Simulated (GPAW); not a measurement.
# SiO2 (P4_2/mnm) in GPAW: a series of runs

Aim: see how the results for SiO2 move with the level of theory and the settings. Levels: PBEsol, PBEsol+D3, PBEsol+D3(BJ). Tasks: relaxation of cell and atoms.

Program: GPAW 26.7.0. These are calculated values, not measurements. Logs are shortened: lines on timing, memory, paths and dates and some standing lists are left out, and cuts for length are marked. The log counts tension as positive stress, the text compression.

## (1) The crystal as given

Symmetry: P4_2/mnm, No. 136, tetragonal system. Conventional cell: a = 4.233 Å, b = 4.233 Å, c = 2.693 Å, α = 90.00°, β = 90.00°, γ = 90.00°. Si (site symmetry mmm) has 6 O at 1.78 to 1.84 Å as nearest neighbours. O (site symmetry m2m) has 3 Si at 1.78 to 1.84 Å as nearest neighbours.

The cell comes from a database or a generator and needn't be the stable form of this composition.

## (2) Relaxation of cell and atoms, PBEsol

File run.py:

```python
from ase import Atoms
from ase.filters import FrechetCellFilter
from ase.io import write
from ase.optimize import BFGS
from gpaw import GPAW, PW, setup_paths

setup_paths.insert(0, '.')

atoms = Atoms(['Si', 'Si', 'O', 'O', 'O', 'O'],
              cell=[[4.233169, 0.0, 0.0],
                    [0.0, 4.233169, 0.0],
                    [0.0, 0.0, 2.693495]],
              scaled_positions=[[0.0, 0.0, 0.0],
                                [0.5, 0.5, 0.5],
                                [0.806839, 0.193161, 0.5],
                                [0.306839, 0.306839, 0.0],
                                [0.193161, 0.806839, 0.5],
                                [0.693161, 0.693161, 0.0]],
              pbc=True)

calc = GPAW(mode=PW(800),
            xc='PBEsol',
            kpts={'size': (5, 5, 7), 'gamma': True},
            occupations={'name': 'fermi-dirac', 'width': 0.05},
            nbands=30,
            convergence={'density': 1e-05, 'forces': 0.0001},
            maxiter=150,
            txt='gpaw.txt')
atoms.calc = calc
opt = BFGS(FrechetCellFilter(atoms), trajectory='relax.traj', logfile='-')
done = opt.run(fmax=0.02, steps=60)
calc.write('gs.gpw')
write('result.traj', atoms)
print('Converged:', done)
print('Cell:', atoms.cell.cellpar().round(4))
print('Volume:', round(atoms.get_volume(), 4))
print(atoms.get_scaled_positions().round(5))
```

Potentials or basis: PAW data sets generated in the run's folder for this functional, pw.

Run with:

```bash
gpaw-setup -f PBEsol O Si
OMP_NUM_THREADS=1 python run.py
```

gpaw.txt:

```text
__  _  _
 | _ |_)|_||  |
 |__||  | ||/\| - 26.7.0

Input parameters:
  mode=PW(ecut=800.0),
  convergence={'density': 1e-05, 'forces': 0.0001},
  kpts=MonkhorstPack(size=(5, 5, 7), gamma=True),
  maxiter=150,
  nbands=30,
  occupations=Occupations(name='fermi-dirac', width=0.05),
  xc=XC(name='PBEsol')

Diagonalizing LCAO Hamiltonian
Converting LCAO to pw mode
    .---------.
   /|         |
  / |O        |
 *  .--Si-----.
 | /      O  /
 |/  O      /
 Si--------*

Atoms  # Å, Bohr magnetons
|   | symbol |        x |        y |        z |    initial magnetic moments |
|---|--------|----------|----------|----------|-----------------------------|
| 0 |     Si | 0.000000 | 0.000000 | 0.000000 | ( 0.0000,  0.0000,  0.0000) |
| 1 |     Si | 2.116585 | 2.116585 | 1.346747 | ( 0.0000,  0.0000,  0.0000) |
| 2 |      O | 3.415486 | 0.817683 | 1.346747 | ( 0.0000,  0.0000,  0.0000) |
| 3 |      O | 1.298901 | 1.298901 | 0.000000 | ( 0.0000,  0.0000,  0.0000) |
| 4 |      O | 0.817683 | 3.415486 | 1.346747 | ( 0.0000,  0.0000,  0.0000) |
| 5 |      O | 2.934268 | 2.934268 | 0.000000 | ( 0.0000,  0.0000,  0.0000) |

Unit cell  # Å
| periodic |        x |        y |        z |  lengths |    angles |
|----------|----------|----------|----------|----------|-----------|
|      yes | 4.233169 | 0.000000 | 0.000000 | 4.233169 | 90.000000 |
|      yes | 0.000000 | 4.233169 | 0.000000 | 4.233169 | 90.000000 |
|      yes | 0.000000 | 0.000000 | 2.693495 | 2.693495 | 90.000000 |

Number of symmetries: 8
Symmetry operations  # r_c * U_cc + t_c -> r_c
|   | kind |            matrix            |
|---|------|------------------------------|
| 0 |  E   |  1, 0, 0,  0, 1, 0,  0, 0, 1 |
| 1 |  σ   |  1, 0, 0,  0, 1, 0,  0, 0,-1 |
| 2 |  σ   |  0, 1, 0,  1, 0, 0,  0, 0, 1 |
| 3 |  C2  |  0, 1, 0,  1, 0, 0,  0, 0,-1 |
| 4 |  σ   |  0,-1, 0, -1, 0, 0,  0, 0, 1 |
| 5 |  C2  |  0,-1, 0, -1, 0, 0,  0, 0,-1 |
| 6 |  C2  | -1, 0, 0,  0,-1, 0,  0, 0, 1 |
| 7 |  i   | -1, 0, 0,  0,-1, 0,  0, 0,-1 |
[... 190 lines left out ...]
Gap: 5.016 eV
Transition (v -> c):
  (s=0, k=0, n=15, [0.00, 0.00, 0.00]) -> (s=0, k=0, n=16, [0.00, 0.00, 0.00])
No difference between direct/indirect transitions

Stress tensor  # eV/Ang^3
|         x |         y |        z |
|-----------|-----------|----------|
|  0.019469 | -0.000000 | 0.000000 |
| -0.000000 |  0.019469 | 0.000000 |
|  0.000000 |  0.000000 | 0.013703 |

Forces  # eV/Ang
|        x |        y |       z |
|----------|----------|---------|
|  0.00000 |  0.00000 | 0.00000 |  # Si   0
|  0.00000 |  0.00000 | 0.00000 |  # Si   1
| -0.04223 |  0.04223 | 0.00000 |  # O    2
| -0.04223 | -0.04223 | 0.00000 |  # O    3
|  0.04223 | -0.04223 | 0.00000 |  # O    4
|  0.04223 |  0.04223 | 0.00000 |  # O    5
[... 9 lines left out ...]
Atoms  # Å, Bohr magnetons
|   | symbol |        x |        y |        z |    initial magnetic moments |
[... 1215 lines left out ...]
|  0.00000 |  0.00000 | 0.00000 |  # Si   0
|  0.00000 |  0.00000 | 0.00000 |  # Si   1
| -0.01087 |  0.01087 | 0.00000 |  # O    2
| -0.01086 | -0.01086 | 0.00000 |  # O    3
|  0.01087 | -0.01087 | 0.00000 |  # O    4
|  0.01086 |  0.01086 | 0.00000 |  # O    5

Interpolating wave functions to new cell

            O
              Si
                O
           O
       Si

Atoms  # Å, Bohr magnetons
|   | symbol |         x |        y |         z |    initial magnetic moments |
|---|--------|-----------|----------|-----------|-----------------------------|
| 0 |     Si | -0.000000 | 0.000000 |  0.000000 | ( 0.0000,  0.0000,  0.0000) |
| 1 |     Si |  2.105095 | 2.105095 |  1.345532 | ( 0.0000,  0.0000,  0.0000) |
| 2 |      O |  3.393785 | 0.816405 |  1.345532 | ( 0.0000,  0.0000,  0.0000) |
| 3 |      O |  1.288691 | 1.288691 | -0.000000 | ( 0.0000,  0.0000,  0.0000) |
| 4 |      O |  0.816405 | 3.393785 |  1.345532 | ( 0.0000,  0.0000,  0.0000) |
| 5 |      O |  2.921500 | 2.921500 | -0.000000 | ( 0.0000,  0.0000,  0.0000) |
[... 207 lines left out ...]
Gap: 5.173 eV
Transition (v -> c):
  (s=0, k=0, n=15, [0.00, 0.00, 0.00]) -> (s=0, k=0, n=16, [0.00, 0.00, 0.00])
No difference between direct/indirect transitions

Stress tensor  # eV/Ang^3
|         x |         y |         z |
|-----------|-----------|-----------|
| -0.000747 | -0.000000 |  0.000000 |
| -0.000000 | -0.000747 | -0.000000 |
|  0.000000 | -0.000000 | -0.002663 |

Forces  # eV/Ang
|        x |        y |        z |
|----------|----------|----------|
|  0.00000 |  0.00000 |  0.00000 |  # Si   0
|  0.00000 |  0.00000 |  0.00000 |  # Si   1
| -0.01808 |  0.01808 | -0.00000 |  # O    2
| -0.01810 | -0.01810 |  0.00000 |  # O    3
|  0.01808 | -0.01808 |  0.00000 |  # O    4
|  0.01810 |  0.01810 | -0.00000 |  # O    5

Interpolating wave functions to new cell

            O
              Si
                O
           O
       Si

Atoms  # Å, Bohr magnetons
|   | symbol |         x |        y |         z |    initial magnetic moments |
|---|--------|-----------|----------|-----------|-----------------------------|
| 0 |     Si | -0.000000 | 0.000000 |  0.000000 | ( 0.0000,  0.0000,  0.0000) |
| 1 |     Si |  2.104661 | 2.104661 |  1.346279 | ( 0.0000,  0.0000,  0.0000) |
| 2 |      O |  3.392744 | 0.816577 |  1.346279 | ( 0.0000,  0.0000,  0.0000) |
| 3 |      O |  1.288084 | 1.288084 | -0.000000 | ( 0.0000,  0.0000,  0.0000) |
| 4 |      O |  0.816577 | 3.392744 |  1.346279 | ( 0.0000,  0.0000,  0.0000) |
| 5 |      O |  2.921237 | 2.921237 | -0.000000 | ( 0.0000,  0.0000,  0.0000) |
[... 153 lines left out ...]
SCF iterations
|iter     | |      energy | eigst |  dens |force |
|---------|-|-------------|-------|-------|------|
|iter:   1| |  -49.500109 | -3.43 |       |      |
|iter:   2| |  -49.500062 | -6.40 | -2.81 |      |
|iter:   3| |  -49.499849c| -4.89 | -2.84 |      |
|iter:   4| |  -49.499866c| -6.55 | -3.52 |      |
|iter:   5| |  -49.499870c| -7.97c| -3.99 |      |
|iter:   6| |  -49.499870c| -7.60c| -4.52 |      |
|iter:   7| |  -49.499870c| -8.71c| -5.26c|      |
|iter:   8| |  -49.499870c| -9.71c| -5.82c|-3.87 |
|iter:   9| |  -49.499870c|-10.85c| -6.67c|-4.79c|

Converged in 9 steps
Energy contributions relative to reference atoms: (reference = -23879.261166)

Energy contributions:
  Kinetic:          43.992884
  Coulomb:         -38.431329
  Zero:              0.832230
  External:          0.000000
  Xc:              -55.893655
  Entropy:           0.000000
  Spinorbit:         0.000000
  ----------------------------
  Free energy:     -49.499870
  Extrapolated:    -49.499870
[... 28 lines left out ...]
Gap: 5.165 eV
Transition (v -> c):
  (s=0, k=0, n=15, [0.00, 0.00, 0.00]) -> (s=0, k=0, n=16, [0.00, 0.00, 0.00])
No difference between direct/indirect transitions

Stress tensor  # eV/Ang^3
|         x |         y |         z |
|-----------|-----------|-----------|
| -0.000596 | -0.000000 |  0.000000 |
| -0.000000 | -0.000596 | -0.000000 |
|  0.000000 | -0.000000 | -0.000647 |

Forces  # eV/Ang
|        x |        y |        z |
|----------|----------|----------|
|  0.00000 |  0.00000 |  0.00000 |  # Si   0
|  0.00000 |  0.00000 |  0.00000 |  # Si   1
| -0.00941 |  0.00941 | -0.00000 |  # O    2
| -0.00943 | -0.00943 |  0.00000 |  # O    3
|  0.00941 | -0.00941 |  0.00000 |  # O    4
|  0.00943 |  0.00943 | -0.00000 |  # O    5

# Writing to gs.gpw (mode='')
```

It took 9.5 min on 1 thread of Intel Xeon at 2.50GHz (Skylake/Cascade Lake), shared host; peak memory 0.32 GiB.

What came out:

- Free energy: -49.4999 eV
- Relaxed volume: 7.95 Å³/atom
- Relaxed cell: a = 4.209 Å, b = 4.209 Å, c = 2.693 Å, α = 90.00°, β = 90.00°, γ = 90.00°
- Space group after relaxing (to 0.05 Å): P4_2/mnm (No. 136)
- Energy gained by relaxing: 0.9 meV/atom
- Ionic steps: 8
- Pressure after relaxing: 0.1 GPa
- Largest force after relaxing: 0.013 eV/Å
- Band gap on the k mesh: 5.16 eV, direct

Forces on the atoms (eV/Å):
```
Si   0.000  0.000  0.000
Si   0.000  0.000  0.000
O   -0.009  0.009  0.000
O   -0.009 -0.009  0.000
O    0.009 -0.009  0.000
O    0.009  0.009  0.000
```

The path:
| step | energy change (eV) | largest force (eV/Å) | pressure (GPa) | volume (Å³) |
| --- | --- | --- | --- | --- |
| 1 | 0.0000 | 0.0597 | -2.81 | 48.27 |
| 2 | -0.0009 | 0.0409 | -2.59 | 48.22 |
| 3 | -0.0044 | 0.0652 | -0.53 | 47.81 |
| 4 | -0.0046 | 0.0441 | -0.23 | 47.77 |
| 5 | -0.0048 | 0.0097 | 0.24 | 47.71 |
| 6 | -0.0049 | 0.0154 | 0.26 | 47.71 |
| 7 | -0.0051 | 0.0256 | 0.22 | 47.70 |
| 8 | -0.0052 | 0.0133 | 0.10 | 47.71 |

Final structure:
```xyz
6
Lattice="4.2093 0.0000 0.0000 0.0000 4.2093 0.0000 0.0000 0.0000 2.6926" Properties=species:S:1:pos:R:3 pbc="T T T"
Si    0.0000    0.0000    0.0000
Si    2.1047    2.1047    1.3463
O     3.3927    0.8166    1.3463
O     1.2881    1.2881    0.0000
O     0.8166    3.3927    1.3463
O     2.9212    2.9212    0.0000
```

Levels at points of the mesh, in eV from the valence-band top:
```
           k point  band 13  band 14  band 15  band 16  band 17  band 18  band 19  band 20
(0.00, 0.00, 0.00)    -2.48    -0.84    -0.84     0.00     5.16     6.40     8.16     8.16
```

Caveat: the real-space grid changes only in steps as the cell moves. A hybrid or GW would open this gap; PBEsol tends to underestimate it.

## (3) Relaxation of cell and atoms, PBEsol+D3

run.py: that of step 2 with these lines changed.

```diff
@@ -1,2 +1,3 @@
 from ase import Atoms
+from ase.calculators.mixing import SumCalculator
 from ase.filters import FrechetCellFilter
@@ -4,2 +5,3 @@
 from ase.optimize import BFGS
+from dftd3.ase import DFTD3
 from gpaw import GPAW, PW, setup_paths
@@ -28,3 +30,3 @@
             txt='gpaw.txt')
-atoms.calc = calc
+atoms.calc = SumCalculator([calc, DFTD3(method='pbesol', damping='d3zero')])
 opt = BFGS(FrechetCellFilter(atoms), trajectory='relax.traj', logfile='-')
```

Potentials or basis: PAW data sets generated in the run's folder for this functional, pw.

Run with:

```bash
gpaw-setup -f PBEsol O Si
OMP_NUM_THREADS=1 python run.py
```

Run time: 9.7 min. Hardware: 1 thread of Intel Xeon at 2.50GHz (Skylake/Cascade Lake), shared host; peak memory 0.39 GiB.

The run converged. Its results:

* Free energy: -50.2195 eV
* Relaxed volume: 7.89 Å³/atom
* Relaxed cell: a = 4.195 Å, b = 4.195 Å, c = 2.688 Å, α = 90.00°, β = 90.00°, γ = 90.00°
* Space group after relaxing (to 0.05 Å): P4_2/mnm (No. 136)
* Energy gained by relaxing: 2.6 meV/atom
* Ionic steps: 8
* Pressure after relaxing: 0.1 GPa
* Largest force after relaxing: 0.019 eV/Å
* Band gap on the k mesh: 5.29 eV, direct
* Dispersion energy per atom: -0.121 eV

Forces on the atoms (eV/Å):
```
Si   0.000  0.000  0.000
Si   0.000  0.000  0.000
O   -0.014  0.014  0.000
O   -0.014 -0.014  0.000
O    0.014 -0.014  0.000
O    0.014  0.014  0.000
```

The path:
| step | energy change (eV) | largest force (eV/Å) | pressure (GPa) | volume (Å³) |
| --- | --- | --- | --- | --- |
| 1 | 0.0000 | 0.0642 | -5.14 | 48.27 |
| 2 | -0.0028 | 0.0492 | -4.67 | 48.18 |
| 3 | -0.0143 | 0.0541 | -0.08 | 47.37 |
| 4 | -0.0146 | 0.0284 | -0.04 | 47.37 |
| 5 | -0.0150 | 0.0333 | 0.24 | 47.34 |
| 6 | -0.0152 | 0.0435 | 0.27 | 47.33 |
| 7 | -0.0157 | 0.0426 | 0.23 | 47.31 |
| 8 | -0.0158 | 0.0193 | 0.10 | 47.32 |

Final structure:
```
Si O
1.0
     4.19519    0.00000    0.00000
     0.00000    4.19519    0.00000
     0.00000    0.00000    2.68848
Si O
2 4
Direct
  0.00000 0.00000 0.00000
  0.50000 0.50000 0.50000
  0.80568 0.19432 0.50000
  0.30568 0.30568 0.00000
  0.19432 0.80568 0.50000
  0.69432 0.69432 0.00000
```

Levels at points of the mesh, in eV from the valence-band top:
```tsv
k point	band 13	band 14	band 15	band 16	band 17	band 18	band 19	band 20
(0.00, 0.00, 0.00)	-2.48	-0.85	-0.85	0.00	5.29	6.42	8.20	8.20
```

Caveat: the real-space grid changes only in steps as the cell moves. Expect the measured gap to be larger: semilocal functionals such as PBEsol lack the derivative discontinuity.

## (4) Relaxation of cell and atoms, PBEsol+D3(BJ)

run.py: that of step 3 with these lines changed.

```diff
@@ -30,3 +30,3 @@
             txt='gpaw.txt')
-atoms.calc = SumCalculator([calc, DFTD3(method='pbesol', damping='d3zero')])
+atoms.calc = SumCalculator([calc, DFTD3(method='pbesol', damping='d3bj')])
 opt = BFGS(FrechetCellFilter(atoms), trajectory='relax.traj', logfile='-')
```

Run with:

```bash
gpaw-setup -f PBEsol O Si
OMP_NUM_THREADS=1 python run.py
```

Wall time 10 min (1 thread of Intel Xeon at 2.50GHz (Skylake/Cascade Lake), shared host); peak memory 0.34 GiB.

The run converged. Its results:

```yaml
Free_energy: -50.5753 eV
Relaxed_volume: 7.85 Å³/atom
Relaxed_cell: a = 4.188 Å, b = 4.188 Å, c = 2.686 Å, α = 90.00°, β = 90.00°, γ = 90.00°
Space_group_after_relaxing_to_0.05_Å: P4_2/mnm (No. 136)
Energy_gained_by_relaxing: 3.9 meV/atom
Ionic_steps: 8
Pressure_after_relaxing: 0.1 GPa
Largest_force_after_relaxing: 0.017 eV/Å
Band_gap_on_the_k_mesh: 5.36 eV, direct
Dispersion_energy_per_atom: -0.181 eV
```

Forces in eV/Å, atoms in the order of the input:
```
Si   0.000  0.000  0.000
Si   0.000  0.000  0.000
O   -0.012  0.012  0.000
O   -0.012 -0.012  0.000
O    0.012 -0.012  0.000
O    0.012  0.012  0.000
```

Stress tensor (GPa, compression positive):
```
0.12 0.00 0.00
0.00 0.12 0.00
0.00 0.00 0.03
```

Step by step:
```tsv
step	energy change (eV)	largest force (eV/Å)	pressure (GPa)	volume (Å³)
1	0.0000	0.0582	-6.34	48.27
2	-0.0042	0.0490	-5.74	48.16
3	-0.0215	0.0280	0.17	47.15
4	-0.0217	0.0126	0.05	47.17
5	-0.0225	0.0414	-0.06	47.19
6	-0.0228	0.0566	0.01	47.17
7	-0.0231	0.0441	0.11	47.13
8	-0.0232	0.0169	0.09	47.12
```

Final structure:
```cif
data_structure
_symmetry_space_group_name_H-M 'P 1'
_symmetry_Int_Tables_number 1
_cell_length_a 4.1883
_cell_length_b 4.1883
_cell_length_c 2.6860
_cell_angle_alpha 90.000
_cell_angle_beta 90.000
_cell_angle_gamma 90.000
_cell_volume 47.12
loop_
_atom_site_label
_atom_site_type_symbol
_atom_site_fract_x
_atom_site_fract_y
_atom_site_fract_z
_atom_site_occupancy
Si1 Si 0.00000 0.00000 0.00000 1
Si2 Si 0.50000 0.50000 0.50000 1
O1 O 0.80554 0.19446 0.50000 1
O2 O 0.30554 0.30554 0.00000 1
O3 O 0.19446 0.80554 0.50000 1
O4 O 0.69446 0.69446 0.00000 1
```

Levels at points of the mesh, in eV from the valence-band top:
| k point | band 12 | band 13 | band 14 | band 15 | band 16 | band 17 | band 18 | band 19 | band 20 | band 21 |
| --- | --- | --- | --- | --- | --- | --- | --- | --- | --- | --- |
| (0.00, 0.00, 0.00) | -3.14 | -2.48 | -0.85 | -0.85 | 0.00 | 5.36 | 6.42 | 8.22 | 8.22 | 10.82 |

Caveat: the real-space grid changes only in steps as the cell moves.

## (5) Overview

| level | gap on the mesh (eV) | pressure (GPa) | relaxed volume (Å³/atom) | largest force (eV/Å) |
| --- | --- | --- | --- | --- |
| PBEsol | 5.16 | 0.1 | 7.95 | 0.01 |
| PBEsol+D3 | 5.29 | 0.1 | 7.89 | 0.02 |
| PBEsol+D3(BJ) | 5.36 | 0.1 | 7.85 | 0.02 |

Alike in all rows: task relaxation of cell and atoms; potentials or basis PAW data sets generated in the run's folder for this functional, pw; no spin polarisation; cell relaxed; k mesh 5 × 5 × 7; cutoff (eV) 800; smearing fermi-dirac 0.05 eV.

Caveats: the real-space grid changes only in steps as the cell moves.

Absolute energies hang on the potentials; compare differences alone.
